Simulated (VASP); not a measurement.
# CsH (Fm-3m) in VASP: settings compared

Aim: see how the results for CsH move with the level of theory and the settings. Levels: PBE, PBE+TS. Tasks: single point, relaxation of cell and atoms.

All numbers are computed with VASP 6.6.1; they aren't measurements. Logs are shortened: lines on timing, memory, paths and dates and some standing lists are left out, and cuts for length are marked.

## (1) The crystal as given

The structure is cubic, space group Fm-3m (No. 225). Conventional cell: a = 6.376 Å, b = 6.376 Å, c = 6.376 Å, α = 90.00°, β = 90.00°, γ = 90.00°. Around Cs (site symmetry m-3m) lie 6 H at 3.19 Å. H (site symmetry m-3m) is surrounded by 6 Cs at 3.19 Å.

## (2) Single point, PBE

INCAR

```
SYSTEM = CsH
ALGO = Fast ; EDIFF = 1E-6
ENCUT = 520 ; GGA = PE
ISIF = 2 ; ISMEAR = 0
LASPH = .TRUE. ; LCHARG = .FALSE.
LREAL = .FALSE. ; LWAVE = .FALSE.
NELM = 100 ; PREC = Accurate
SIGMA = 0.02
```

KPOINTS

```
k-points
0
G
  7 7 7
  0 0 0
```

POSCAR

```
CsH
1.0
    0.0000000000      3.1880000000      3.1880000000
    3.1880000000      0.0000000000      3.1880000000
    3.1880000000      3.1880000000      0.0000000000
Cs H
1 1
Cartesian
    0.0000000000      0.0000000000      0.0000000000
    3.1880000000      3.1880000000      3.1880000000
```

Potentials or basis: VASP PAW PBE potentials, release 64 (Cs_sv, H).

The run is started by

```bash
cat potpaw_PBE.64/Cs_sv/POTCAR potpaw_PBE.64/H/POTCAR > POTCAR
mpirun -np 1 vasp_std > vasp.out
```

OUTCAR:

```text
SYSTEM = CsH
   EDIFF = 1E-6
   ENCUT = 520
   GGA = PE
   ISIF = 2
   ISMEAR = 0
   LASPH = .TRUE.
   LREAL = .FALSE.
   NELM = 100
   PREC = Accurate

 ion  position               nearest neighbor table
   1  0.000  0.000  0.000-
   2  0.500  0.500  0.500-

  LATTYP: Found a face centered cubic cell.
 ALAT       =     6.3760000000

  Lattice vectors:

 A1 = (   0.0000000000,   3.1880000000,   3.1880000000)
 A2 = (   3.1880000000,   0.0000000000,   3.1880000000)
 A3 = (   3.1880000000,   3.1880000000,   0.0000000000)

Analysis of symmetry for initial positions (statically):
=====================================================================
 Subroutine PRICEL returns:
 Original cell was already a primitive cell.

 Routine SETGRP: Setting up the symmetry group for a
 face centered cubic supercell.

 Subroutine GETGRP returns: Found 48 space group operations
 (whereof 48 operations were pure point group operations)
 out of a pool of 48 trial point group operations.

The static configuration has the point symmetry O_h .

Analysis of symmetry for dynamics (positions and initial velocities):
=====================================================================
 Subroutine PRICEL returns:
 Original cell was already a primitive cell.

 Routine SETGRP: Setting up the symmetry group for a
 face centered cubic supercell.

 Subroutine GETGRP returns: Found 48 space group operations
 (whereof 48 operations were pure point group operations)
 out of a pool of 48 trial point group operations.

The dynamic configuration has the point symmetry O_h .

 Subroutine INISYM returns: Found 48 space group operations
 (whereof 48 operations are pure point group operations),
 and found     1 'primitive' translations

----------------------------------------------------------------------------------------

                                     Primitive cell

  volume of cell :      64.8015

  direct lattice vectors                    reciprocal lattice vectors
     0.000000000  3.188000000  3.188000000    -0.156838143  0.156838143  0.156838143
     3.188000000  0.000000000  3.188000000     0.156838143 -0.156838143  0.156838143
     3.188000000  3.188000000  0.000000000     0.156838143  0.156838143 -0.156838143

  length of vectors
     4.508512837  4.508512837  4.508512837     0.271651632  0.271651632  0.271651632

  position of ions in fractional coordinates (direct lattice)
     0.000000000  0.000000000  0.000000000
     0.500000000  0.500000000  0.500000000

  ion indices of the primitive-cell ions
   primitive index   ion index
                 1           1
                 2           2

----------------------------------------------------------------------------------------

 KPOINTS: k-points

Automatic generation of k-mesh.
 Grid dimensions read from file:
 generate k-points for:    7    7    7

 Generating k-lattice:

  Cartesian coordinates                     Fractional coordinates (reciprocal lattice)
    -0.022405449  0.022405449  0.022405449     0.142857143  0.000000000  0.000000000
     0.022405449 -0.022405449  0.022405449     0.000000000  0.142857143  0.000000000
     0.022405449  0.022405449 -0.022405449     0.000000000  0.000000000  0.142857143

  Length of vectors
     0.038807376  0.038807376  0.038807376

  Shift w.r.t. Gamma in fractional coordinates (k-lattice)
     0.000000000  0.000000000  0.000000000

 Subroutine IBZKPT returns following result:
 ===========================================

 Found     20 irreducible k-points:

 Following reciprocal coordinates:
            Coordinates               Weight
  0.000000  0.000000  0.000000      1.000000
  0.142857  0.000000  0.000000      8.000000
  0.285714  0.000000  0.000000      8.000000
  0.428571  0.000000  0.000000      8.000000
  0.142857  0.142857  0.000000      6.000000
  0.285714  0.142857  0.000000     24.000000
[... 12 lines left out ...]
 -0.428571  0.428571  0.142857     24.000000
 -0.285714  0.428571  0.142857     24.000000
   k-points           NKPTS =     20   k-points in BZ     NKDIM =     20   number of bands    NBANDS=      9
   number of dos      NEDOS =    301   number of ions     NIONS =      2
   total plane-waves  NPLWV =  46656
   dimension x,y,z NGX =    36 NGY =   36 NGZ =   36
   dimension x,y,z NGXF=    72 NGYF=   72 NGZF=   72
   ions per type =               1   1
   NGX,Y,Z   is equivalent  to a cutoff of  13.27, 13.27, 13.27 a.u.
   NGXF,Y,Z  is equivalent  to a cutoff of  26.55, 26.55, 26.55 a.u.
 SYSTEM =  CsH
   PREC   = accura    normal or accurate (medium, high low for compatibility)
   ISTART =      0    job   : 0-new  1-cont  2-samecut
   ICHARG =      2    charge: 1-file 2-atom 10-const
   ISPIN  =      1    spin polarized calculation?
   LNONCOLLINEAR =      F non collinear calculations
   LSORBIT =      F    spin-orbit coupling
   LASPH  =      T    aspherical Exc in radial PAW
   ENCUT  =  520.0 eV  38.22 Ry    6.18 a.u.   8.38  8.38  8.38*2*pi/ulx,y,z
   NELM   =    100;   NELMIN=  2; NELMDL= -5     # of ELM steps
   EDIFF  = 0.1E-05   stopping-criterion for ELM
   LREAL  =      F    real-space projection
   EDIFFG = 0.1E-04   stopping-criterion for IOM
   NSW    =      0    number of steps for IOM
   IBRION =     -1    ionic relax: 0-MD 1-quasi-New 2-CG
   NFREE  =      0    steps in history (QN), initial steepest desc. (CG)
   ISIF   =      2    stress and relaxation
   ISYM   =      2    0-nonsym 1-usesym 2-fastsym
   POTIM  = 0.5000    time-step for ionic-motion
   TEBEG  =    0.0;   TEEND  =   0.0 temperature during run
   PSTRESS=    0.0 pullay stress
   NELECT =      10.0000    total number of electrons
   NUPDOWN=      -1.0000    fix difference up-down
   EMIN   =  10.00;   EMAX   =-10.00  energy-range for DOS
   EFERMI =   0.00;   METHOD = LEGACY
   ISMEAR =     0;   SIGMA  =   0.02  broadening in eV -4-tet -1-fermi 0-gaus
   EFERMI_NEDOS =   21; number of points for ismear=-14 and -15
   IALGO  =     68    algorithm
   IMIX   =      4    mixing-type and parameters
     AMIX     =   0.40;   BMIX     =  1.00
     AMIX_MAG =   1.60;   BMIX_MAG =  1.00
  volume/ion in A,a.u.               =      32.40       218.65
  Fermi-wavevector in a.u.,A,eV,Ry     =   0.878105  1.659378 10.491026  0.771069
  Thomas-Fermi vector in A             =   1.998146
   LORBIT       =      0    0 simple, 1 ext, 2 COOP (PROOUT), +10 PAW based schemes
   GGA     = PE    functional components
   LHFCALC =     F    Hartree Fock is set to
   AEXX    =    0.0000 exact exchange contribution
   IVDW    =     0    specifies the selected vdW correction
   LEPSILON=     F    determine dielectric tensor
   LRPA    =     F    only Hartree local field effects (RPA)
 non-spin polarized calculation
 RMM-DIIS sequential band-by-band and
 Gauss-broadening in eV      SIGMA  =   0.02
  energy-cutoff  :      520.00
  volume of cell :       64.80
 maximum number of plane-waves:      1807
 NGX is ok and might be reduce to    36
   NGX = 17   NGY = 17   NGZ = 17

 number of electron      10.0000000 magnetization

 number of electron       9.9999999 magnetization

 Free energy of the ion-electron system (eV)
  ---------------------------------------------------
  ext. energy  EPLUGINS =         0.00000000
  ---------------------------------------------------
  free energy    TOTEN  =        -4.54963296 eV

  energy without entropy =       -4.54963296  energy(sigma->0) =       -4.54963296

 E-fermi :   0.1474     XC(G=0):  -7.2099

 val. band max:        0.0024325726   @ k =   0.4286   0.0000   0.0000
 cond. band min:       2.5637153663   @ k =   0.4286   0.0000   0.0000
 fundamental gap:      2.5612827937
 Fermi energy:         0.1474456220

 k-point     1 :       0.0000    0.0000    0.0000
  band No.  band energies     occupation
      1     -21.3246      2.00000
      2      -7.7877      2.00000
      3      -7.7877      2.00000
      4      -7.7877      2.00000
      5      -1.5927      2.00000
      6       5.3355      0.00000
      7       5.3355      0.00000
      8       5.3355      0.00000
      9       5.9898      0.00000

 k-point     2 :       0.1429    0.0000    0.0000
  band No.  band energies     occupation
      1     -21.3103      2.00000
      2      -7.9643      2.00000
      3      -7.8054      2.00000
      4      -7.8054      2.00000
      5      -1.2918      2.00000
      6       4.7015      0.00000
      7       5.4682      0.00000
      8       5.4682      0.00000
      9       5.8427      0.00000

 k-point     3 :       0.2857    0.0000    0.0000
  band No.  band energies     occupation
      1     -21.2778      2.00000
      2      -8.3215      2.00000
      3      -7.8445      2.00000
      4      -7.8445      2.00000
      5      -0.6127      2.00000
      6       3.4639      0.00000
      7       5.2748      0.00000
      8       5.2748      0.00000
      9       6.2356      0.00000

 k-point     4 :       0.4286    0.0000    0.0000
  band No.  band energies     occupation
      1     -21.2515      2.00000
      2      -8.5784      2.00000
      3      -7.8753      2.00000
      4      -7.8753      2.00000
      5       0.0024      2.00000
      6       2.5637      0.00000
      7       4.9398      0.00000
      8       4.9398      0.00000
      9       7.2231      0.00000

 k-point     5 :       0.1429    0.1429    0.0000
  band No.  band energies     occupation
      1     -21.3055      2.00000
      2      -7.9605      2.00000
      3      -7.8400      2.00000
      4      -7.8400      2.00000
      5      -1.2299      2.00000
      6       4.7292      0.00000
      7       5.1214      0.00000
      8       5.6135      0.00000
      9       5.6136      0.00000

 k-point     6 :       0.2857    0.1429    0.0000
  band No.  band energies     occupation
      1     -21.2792      2.00000
      2      -8.2199      2.00000
      3      -7.8892      2.00000
      4      -7.8812      2.00000
      5      -0.7898      2.00000
      6       3.9612      0.00000
      7       4.6024      0.00000
      8       5.7160      0.00000
      9       6.3226      0.00000
[... 121 lines left out ...]
 k-point    17 :       0.4286    0.2857    0.1429
  band No.  band energies     occupation
      1     -21.2550      2.00000
      2      -8.3503      2.00000
      3      -8.0291      2.00000
      4      -7.9097      2.00000
      5      -0.5509      2.00000
      6       3.9027      0.00000
      7       4.0571      0.00000
      8       5.8477      0.00000
      9       7.5835      0.00000

 k-point    18 :      -0.4286    0.2857    0.1429
  band No.  band energies     occupation
      1     -21.2353      2.00000
      2      -8.4425      2.00000
      3      -8.1215      2.00000
      4      -7.9602      2.00000
      5      -0.3816      2.00000
      6       3.4651      0.00000
      7       4.4692      0.00000
      8       5.6727      0.00000
      9       7.3304      0.00000

 k-point    19 :      -0.4286    0.4286    0.1429
  band No.  band energies     occupation
      1     -21.2270      2.00000
      2      -8.4145      2.00000
      3      -8.1292      2.00000
      4      -8.0543      2.00000
      5      -0.7388      2.00000
      6       3.7177      0.00000
      7       4.8003      0.00000
      8       6.1809      0.00000
      9       8.0305      0.00000

 k-point    20 :      -0.2857    0.4286    0.1429
  band No.  band energies     occupation
      1     -21.2247      2.00000
      2      -8.3128      2.00000
      3      -8.2883      2.00000
      4      -8.0409      2.00000
      5      -0.5771      2.00000
      6       3.9078      0.00000
      7       4.5963      0.00000
      8       5.6606      0.00000
      9       7.8669      0.00000

------------------------ aborting loop because EDIFF is reached ----------------------------------------

  FORCE on cell =-STRESS in cart. coord.  units (eV):
  Direction    XX          YY          ZZ          XY          YZ          ZX
  --------------------------------------------------------------------------------------
  -------------------------------------------------------------------------------------
  Total        0.1123703      0.1123703      0.1123703      0.0000000      0.0000000      0.0000000
  in kB        2.7782869      2.7782869      2.7782869      0.0000000      0.0000000      0.0000000
  external PRESSURE =       2.7782869 kB  Pullay stress =       0.0000000 kB

 VOLUME and BASIS-vectors are now :
 -----------------------------------------------------------------------------
  energy-cutoff  :      520.00
  volume of cell :       64.80
      direct lattice vectors                 reciprocal lattice vectors
     0.000000000  3.188000000  3.188000000    -0.156838143  0.156838143  0.156838143
     3.188000000  0.000000000  3.188000000     0.156838143 -0.156838143  0.156838143
     3.188000000  3.188000000  0.000000000     0.156838143  0.156838143 -0.156838143

 POSITION                                       TOTAL-FORCE (eV/Angst)
 -----------------------------------------------------------------------------------
      0.00000      0.00000      0.00000         0.000000     -0.000000     -0.000000
      3.18800      3.18800      3.18800         0.000000      0.000000      0.000000
 -----------------------------------------------------------------------------------
    total drift:                               -0.000000      0.000000      0.000000

  FREE ENERGIE OF THE ION-ELECTRON SYSTEM (eV)
  ---------------------------------------------------
  free  energy   TOTEN  =        -4.5496329551 eV

  energy  without entropy=       -4.5496329551  energy(sigma->0) =       -4.54963296
```

It took 15 s on 1 thread of Intel Xeon Platinum 8488C (Sapphire Rapids), shared host; peak memory 0.2 GiB.

Results:

```yaml
Free_energy: -4.5496 eV
Pressure: 0.3 GPa
Band_gap_on_the_k_mesh: 2.56 eV, direct
```

Caveat: spin-orbit coupling is left out, which moves the levels of the heavy elements; an odd mesh through Γ misses points on the zone boundary, where band edges often lie.

## (3) Single point, PBE

run.py

```python
from ase.calculators.vasp import Vasp
from ase.dft.bandgap import bandgap
from ase.io import read

atoms = read('CsH.xyz')
calc = Vasp(
    directory='calc',
    xc='pbe',
    pp='PBE',
    setups='materialsproject',
    prec='Accurate',
    encut=520,
    ediff=1e-06,
    ismear=0,
    sigma=0.02,
    lreal=False,
    lasph=True,
    nelm=60,
    algo='Normal',
    isif=2,
    lwave=False,
    lcharg=False,
    kpts=[7, 7, 7],
    gamma=True,
    nbands=12,
)
atoms.calc = calc

print('energy (eV):', atoms.get_potential_energy())
print('free energy (eV):', atoms.get_potential_energy(force_consistent=True))
print('forces (eV/A):')
print(atoms.get_forces())
print('stress (eV/A^3, Voigt):', atoms.get_stress())
print('Fermi level (eV):', calc.get_fermi_level())
gap, top, bottom = bandgap(calc)
print('band gap (eV):', gap, 'from (spin, k, band)', top, 'to', bottom)
```

CsH.xyz

```xyz
2
Lattice="0.0000000000 3.1880000000 3.1880000000 3.1880000000 0.0000000000 3.1880000000 3.1880000000 3.1880000000 0.0000000000" Properties=species:S:1:pos:R:3 pbc="T T T"
Cs     0.0000000000      0.0000000000      0.0000000000
H      3.1880000000      3.1880000000      3.1880000000
```

Potentials or basis: VASP PAW PBE potentials, release 64 (Cs_sv, H).

The run is started by

```bash
python run.py
```

Output:

```text
energy (eV): -4.54963304
free energy (eV): -4.54963304
forces (eV/A):
[[ 0. -0. -0.]
 [-0.  0.  0.]]
stress (eV/A^3, Voigt): [-0.0017479 -0.0017479 -0.0017479 -0.        -0.        -0.       ]
Fermi level (eV): 0.15484937
band gap (eV): 2.5613 from (spin, k, band) (0, np.int64(3), np.int64(4)) to (0, np.int64(3), np.int64(5))
```

OUTCAR:

```text
ENCUT = 520.000000
   EDIFF = 1.00e-06
   GGA = PE
   PREC = Accurate
   ISIF = 2
   ISMEAR = 0
   NELM = 60
   LASPH = .TRUE.
   LREAL = .FALSE.

 ion  position               nearest neighbor table
   1  0.000  0.000  0.000-
   2  0.500  0.500  0.500-

  LATTYP: Found a face centered cubic cell.
 ALAT       =     6.3760000000

  Lattice vectors:

 A1 = (   0.0000000000,   3.1880000000,   3.1880000000)
 A2 = (   3.1880000000,   0.0000000000,   3.1880000000)
 A3 = (   3.1880000000,   3.1880000000,   0.0000000000)

Analysis of symmetry for initial positions (statically):
=====================================================================
 Subroutine PRICEL returns:
 Original cell was already a primitive cell.

 Routine SETGRP: Setting up the symmetry group for a
 face centered cubic supercell.

 Subroutine GETGRP returns: Found 48 space group operations
 (whereof 48 operations were pure point group operations)
 out of a pool of 48 trial point group operations.

The static configuration has the point symmetry O_h .

[... 169 lines left out ...]
      2      -7.7878      2.00000
      3      -7.7878      2.00000
      4      -7.7878      2.00000
      5      -1.5928      2.00000
      6       5.3354      0.00000
      7       5.3354      0.00000
      8       5.3354      0.00000
      9       5.9897      0.00000
     10       7.0877      0.00000
     11       7.0877      0.00000
     12       9.1378      0.00000
[... 271 lines left out ...]
 k-point    20 :      -0.2857    0.4286    0.1429
  band No.  band energies     occupation
      1     -21.2248      2.00000
      2      -8.3129      2.00000
      3      -8.2884      2.00000
      4      -8.0409      2.00000
      5      -0.5772      2.00000
      6       3.9077      0.00000
      7       4.5962      0.00000
      8       5.6605      0.00000
      9       7.8622      0.00000
     10       8.2759      0.00000
     11       8.7962      0.00000
     12       9.9539      0.00000

------------------------ aborting loop because EDIFF is reached ----------------------------------------

  FORCE on cell =-STRESS in cart. coord.  units (eV):
  Direction    XX          YY          ZZ          XY          YZ          ZX
  --------------------------------------------------------------------------------------
  -------------------------------------------------------------------------------------
  Total        0.1132667      0.1132667      0.1132667      0.0000000      0.0000000      0.0000000
  in kB        2.8004505      2.8004505      2.8004505      0.0000000      0.0000000      0.0000000
  external PRESSURE =       2.8004505 kB  Pullay stress =       0.0000000 kB

 VOLUME and BASIS-vectors are now :
 -----------------------------------------------------------------------------
  energy-cutoff  :      520.00
  volume of cell :       64.80
      direct lattice vectors                 reciprocal lattice vectors
     0.000000000  3.188000000  3.188000000    -0.156838143  0.156838143  0.156838143
     3.188000000  0.000000000  3.188000000     0.156838143 -0.156838143  0.156838143
     3.188000000  3.188000000  0.000000000     0.156838143  0.156838143 -0.156838143

 POSITION                                       TOTAL-FORCE (eV/Angst)
 -----------------------------------------------------------------------------------
      0.00000      0.00000      0.00000         0.000000     -0.000000     -0.000000
      3.18800      3.18800      3.18800        -0.000000      0.000000      0.000000
 -----------------------------------------------------------------------------------
    total drift:                               -0.000000      0.000000      0.000000

  FREE ENERGIE OF THE ION-ELECTRON SYSTEM (eV)
  ---------------------------------------------------
  free  energy   TOTEN  =        -4.5496330445 eV

  energy  without entropy=       -4.5496330445  energy(sigma->0) =       -4.54963304
```

INCAR:

```text
ENCUT = 520.000000
SIGMA = 0.020000
EDIFF = 1.00e-06
ALGO = Normal
GGA = PE
PREC = Accurate
ISIF = 2
ISMEAR = 0
NBANDS = 12
NELM = 60
LASPH = .TRUE.
LCHARG = .FALSE.
LWAVE = .FALSE.
LREAL = .FALSE.
```

Run time: 23 s. Hardware: 1 thread of Intel Xeon Platinum 8488C (Sapphire Rapids), shared host; peak memory 0.2 GiB.

What came out:

| Quantity | Value |
| --- | --- |
| Free energy | -4.5496 eV |
| Pressure | 0.3 GPa |
| Band gap on the k mesh | 2.56 eV, direct |

Caveat: spin-orbit coupling is left out, which moves the levels of the heavy elements; an odd mesh through Γ misses points on the zone boundary, where band edges often lie.

(Part 1 of 2 ends here.)
